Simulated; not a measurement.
**TiPbO3 (P4mm): local probes and further properties**

Aim: for TiPbO3 (P4mm) in the cell below, make these runs: field gradients and densities at the nuclei; the cell as listed in the source, atoms relaxed; band edges over the zone; levels beside the band edges.

Program: an electronic-structure code. Level of theory: DFT PBE, scalar-relativistic, plane waves, PAW. These are calculated values, not measurements.

### Step 1. The starting structure

It takes space group P4mm (No. 99, tetragonal). The conventional cell has a = 3.839 Å, b = 3.839 Å, c = 4.782 Å, α = 90.00°, β = 90.00°, γ = 90.00°. Ti (site symmetry 4mm) is surrounded by 5 O at 1.74 to 1.99 Å. Around Pb (site symmetry 4mm) lie 4 O at 2.48 Å. Around O (site symmetry 4mm) lie 1 Ti at 1.74 Å. O (site symmetry 2mm) has 2 Ti at 1.99 Å and 2 Pb at 2.48 Å as nearest neighbours.

Structure file:

```
Ti Pb O
1.0
     3.83891    0.00000    0.00000
     0.00000    3.83891    0.00000
     0.00000    0.00000    4.78183
Ti Pb O
1 1 3
Direct
  0.50000 0.50000 0.51634
  0.00000 0.00000 0.95736
  0.50000 0.50000 0.15247
  0.50000 0.00000 0.62752
  0.00000 0.50000 0.62752
```

This cell comes from an earlier session at PBE: 14.094 Å³/atom at 0.00 GPa, on a 6×6×6 mesh.

### Step 2. Field gradients and densities at the nuclei

Input file input.yaml:

```yaml
crystal:
  lattice:
    - [3.8389139907, 0.0, 0.0]
    - [0.0, 3.8389139907, 0.0]
    - [0.0, 0.0, 4.7818290859]
  atoms:
    - { symbol: Ti, position: [0.5, 0.5, 0.5163355019] }
    - { symbol: Pb, position: [0.0, 0.0, -0.0426444057] }
    - { symbol: O, position: [0.5, 0.5, 0.1524664169] }
    - { symbol: O, position: [0.5, 0.0, 0.6275212435] }
    - { symbol: O, position: [0.0, 0.5, 0.6275212435] }
basis:
  ecutwfc: 420
  ecutrho_ratio: 4
kpoints:
  mp_grid: { grid: [6, 6, 6] }
hamiltonian:
  xc: pbe
scf:
  occupations: { method: gaussian, width: 0.05 }
output:
  forces: true
  stress: true
  eigenvalues: true
  efg:
    contact_densities: true
    quadrupole_moments_barn: { O: -0.02558, Ti: 0.247 }
```

The run is started by

```bash
dft run input.yaml --threads 2 --pin off --max-ram 5120MiB --backend cpu --events-out ev --progress --plain --runs-dir out
```

What it wrote:

```text
Warning: RAYON_NUM_THREADS=2 ignored (pool sized by the plan → 2); use --threads N
Pb: output.efg is read without spin–orbit coupling, which moves field gradients at and beside such atoms by some per cent and up to a factor of two; PAW files take it under magnetization.noncollinear and magnetization.spin_orbit
Engine: dft, x86_64-unknown-linux-gnu
Pseudopotentials: kind: paw
Pseudopotential: Ti, paw, valence charge 12, recommended cutoff 420 eV (normal), Ti.paw
Pseudopotential: Pb, paw, valence charge 14, recommended cutoff 420 eV (normal), Pb.paw
Pseudopotential: O, paw, valence charge 6, recommended cutoff 420 eV (normal), O.paw
Functional definition: PBE
  parameter kappa = 0.804
  parameter beta = 0.06672455060314922
  exchange = pbe_x(kappa = kappa, mu = beta*pi^2/3)
  correlation = pbe_c(beta = beta)
Crystal: 5 atoms, lattice volume = 70.471 Å³
Basis set: ecut = 420 eV, 1383 PW (Γ), exchange–correlation on 54×54×64 points (8 copies of the dense FFT grid, shifted against one another)
Bands: 27, of which v1, the nominal top of the filled ones, is band 22 counted from 1 (21 counted from 0)
Symmetry: 8 space group operations
Space group: P4mm (ITA 99), of the structure as read, at distance tolerance 4.1e-5 Å
k-points: 40 of 216 (time reversal used)
Non-local potential: Ti, projectors of the file, l = 0: 3, l = 1: 2, l = 2: 3, l = 3: 1
Non-local potential: Pb, projectors of the file, l = 0: 2, l = 1: 2, l = 2: 2, l = 3: 2
Non-local potential: O, projectors of the file, l = 0: 2, l = 1: 2, l = 2: 1
PAW form: soft (Blöchl's): semilocal exchange-correlation on the pseudo side does not see the compensation charge
PAW one-centre angular grid: Ti, 590 points (default); XC on 64 Gauss nodes
PAW one-centre angular grid: Pb, 590 points (default); XC on 64 Gauss nodes
PAW one-centre angular grid: O, 110 points (default); XC on 64 Gauss nodes
Initial density: superposition of atomic densities (neutral atoms: chi_scale 0, normalization atom), corrected by the library's trained network
Initial wavefunctions: pseudopotential atomic-orbital guess
Functional: x = pbe(κ = 0.804, μ = 0.2195149727645171), c = pbe(β = 0.06672455060314922)
SCF iter   1: F=—  HF=-16112.556091 eV  |F-HF|=—  |Δ(HF+E_count)|=         —  Δρ=1.98e-3  dr2=1.58e-3  ethr=1.77e-3  ⟨swp⟩=6.0  Hψ=5102  notcnv=0
preconditioner: auto → Resta (q_TF=auto, 2.522 Å⁻¹)  ε∞=5.4  [insulator: Δε(μ)=1.975 eV  Ē_g=12.636 eV  σ=0.050 eV  W_gap=1.00  n_scr=18 (ndim 8)  ℏωp=26.5 eV  f_vac=0.014  D(μ)=0.00/eV (n_scr^D=0)  ε∞_Penn≈5.4]
SCF iter   2: F=—  HF=-16112.556505 eV  |F-HF|=—  |Δ(HF+E_count)|=   4.15e-4  Δρ=1.04e-3  dr2=4.38e-4  ethr=3.59e-6  ⟨swp⟩=2.0  Hψ=1755  notcnv=0
SCF iter   3: F=—  HF=-16112.556858 eV  |F-HF|=—  |Δ(HF+E_count)|=   3.53e-4  Δρ=7.97e-4  dr2=4.94e-4  ethr=9.96e-7  ⟨swp⟩=2.0  Hψ=1819  notcnv=0
automatic band count: iteration 3 solves 26 bands in place of 27: the levels show a gap, and the empty bands left out lie too high to hold charge; the band table lists the bands solved (type scf.n_extra_bands for more)
SCF iter   4: F=—  HF=-16112.556805 eV  |F-HF|=—  |Δ(HF+E_count)|=   5.32e-5  Δρ=1.78e-4  dr2=2.03e-5  ethr=9.96e-7  ⟨swp⟩=2.0  Hψ=1359  notcnv=0
SCF iter   5: F=—  HF=-16112.556808 eV  |F-HF|=—  |Δ(HF+E_count)|=   3.33e-6  Δρ=8.41e-5  dr2=5.64e-6  ethr=4.61e-8  ⟨swp⟩=2.0  Hψ=1794  notcnv=0
SCF iter   6: F=—  HF=-16112.556809 eV  |F-HF|=—  |Δ(HF+E_count)|=   4.98e-7  Δρ=4.65e-5  dr2=1.40e-6  ethr=1.28e-8  ⟨swp⟩=2.0  Hψ=1568  notcnv=0
SCF iter   7: F=—  HF=-16112.556809 eV  |F-HF|=—  |Δ(HF+E_count)|=   3.38e-7  Δρ=1.21e-5  dr2=1.31e-7  ethr=3.19e-9  ⟨swp⟩=2.0  Hψ=1390  notcnv=0
SCF iter   8: F=-16112.556809 eV  HF=-16112.556809 eV  |F-HF|=6.48e-9  |Δ(HF+E_count)|=   1.16e-7  Δρ=2.90e-6  dr2=8.40e-9  ethr=2.27e-10  ⟨swp⟩=5.2  Hψ=3926  notcnv=0
SCF 1 converged in 8 iterations: F = -16112.556809 eV  dr2 = 8.40e-9
SCF converged after 8 iterations
Free energy (F): -16112.556809 eV
Harris-Foulkes:  -16112.556809 eV  (|F-HF|=6.48e-9)
Internal energy: -16112.556809 eV  (E = F + TS)
E sigma→0 (E₀):  -16112.556809 eV
Fermi energy:    9.797606 eV
--- Per-component energies (eV) ---
  E_band       = -242.688529
  E_kinetic    = 1083.614945
  E_local      = -3031.769186  (includes V_loc(G=0)·N_el)
  E_nonlocal   = 497.798853
  E_hartree    = 1175.184578
  E_xc         = -541.384228
  E_vxc        = -538.850663  (∫ρ·V_xc dr)
  E_paw        = -11921.969729  (= ΣΔE_a)
  E_vpaw       = -603.860316  (= ΣTr[D̂ρ^β])
  E_aug_tail   = 0.007514  (compensation charges beyond the density's cutoff)
  E_ewald      = -3374.039556
  E_smearing   = -0.000000  (= −TS)
  E_closure    = 0.000000  (closes the sum)
  Σ components = -16112.556809   (vs F -16112.556809, Δ=0.00e0)
--- Forces (eV/Å), atoms counted from 1 ---
  atom   1  Ti    -0.00000000     0.00000000    -0.00019595
  atom   2  Pb    -0.00000000     0.00000000     0.00000363
  atom   3  O     -0.00000000     0.00000000    -0.00027321
  atom   4  O     -0.00000000     0.00000000     0.00020242
  atom   5  O      0.00000000     0.00000000     0.00020242
  max |Σ_I F_I| component: 6.07e-5 eV/Å
--- Stress (GPa, compression-positive) ---
       -0.004464       0.000000       0.000000
        0.000000      -0.004464       0.000000
        0.000000       0.000000       0.005135
  P = ⅓ Tr σ = -0.0013 GPa (-0.013 kbar)
--- PAW observables at the nuclei: V_zz in 10²¹ V/m², potentials from the cell's mean, atoms counted from 1 ---
  atom   1  Ti V_zz =    +1.427405   η = 0.0000   by run symmetry: allowed   C_q = +8.5251 MHz
            electrostatic potential = -2528.735346 V   contact ρ = 56792.315089 e/Å³
  atom   2  Pb V_zz =    -8.811448   η = 0.0000   by run symmetry: allowed
            electrostatic potential = -17478.925751 V   contact ρ = 16532773.433628 e/Å³
  atom   3  O  V_zz =    -1.114555   η = 0.0000   by run symmetry: allowed   C_q = +0.6894 MHz
            electrostatic potential = -626.038310 V   contact ρ = 2159.807896 e/Å³
  atom   4  O  V_zz =    +1.650515   η = 0.7785   by run symmetry: allowed   C_q = -1.0209 MHz
            electrostatic potential = -626.034100 V   contact ρ = 2157.899640 e/Å³
  atom   5  O  V_zz =    +1.650515   η = 0.7785   by run symmetry: allowed   C_q = -1.0209 MHz
            electrostatic potential = -626.034100 V   contact ρ = 2157.899640 e/Å³
--- Band table (eV; the first three rows and the last of 40) ---
  k-point 0: bands = ["-47.8506", "-24.2858", "-24.0811", "-24.0811", "-9.1151", "-8.1839", "-7.8018", "-6.7499", "-6.7499", "-6.7152", "-6.6991", "-6.5305", "2.1181", "4.9805", "4.9805", "5.8143", "6.2294", "6.2294", "6.4635", "6.6579", "7.6413", "7.6413", "10.7856", "12.6535", "12.6535", "13.3127"]
  k-point 1: bands = ["-47.8506", "-24.2870", "-24.0810", "-24.0810", "-9.0810", "-8.1787", "-7.8115", "-6.7509", "-6.7509", "-6.7151", "-6.7021", "-6.5374", "1.9215", "4.9256", "4.9256", "6.1534", "6.3151", "6.3151", "6.3767", "6.6479", "7.6301", "7.6301", "10.7847", "12.6960", "12.6960", "13.2618"]
  k-point 2: bands = ["-47.8506", "-24.2894", "-24.0810", "-24.0810", "-9.0092", "-8.1682", "-7.8346", "-6.7528", "-6.7528", "-6.7149", "-6.7077", "-6.5512", "1.5944", "4.8296", "4.8296", "6.0447", "6.4802", "6.4802", "6.6276", "7.0371", "7.5999", "7.5999", "10.7830", "12.1173", "12.7868", "12.7868"]
  k-point 39: bands = ["-47.8472", "-24.2812", "-24.1468", "-24.1468", "-8.2504", "-8.2504", "-7.8480", "-6.7006", "-6.6798", "-6.5757", "-6.3598", "-6.3598", "1.6722", "4.1519", "4.3921", "4.3921", "5.0707", "5.3384", "5.6109", "7.5867", "7.5867", "8.4356", "11.7934", "11.7934", "12.4675", "13.7911"]
```

It took 5.6 s on 2 threads of AMD EPYC 7R43 (Zen 3), shared host; peak memory 0.47 GiB.

In short: volume 14.094 Å³/atom, pressure 0.00 GPa, mesh gap 1.97 eV.

```csv
site,Vzz (10²¹ V/m²),η,isotope,CQ (MHz)
Ti1,1.427,0.00,49Ti,8.53
Pb2,-8.811,0.00,-,-
O3,-1.115,0.00,17O,0.69
O4,1.651,0.78,17O,-1.02
O5,1.651,0.78,17O,-1.02
```

(Part 1 of 3 ends here.)
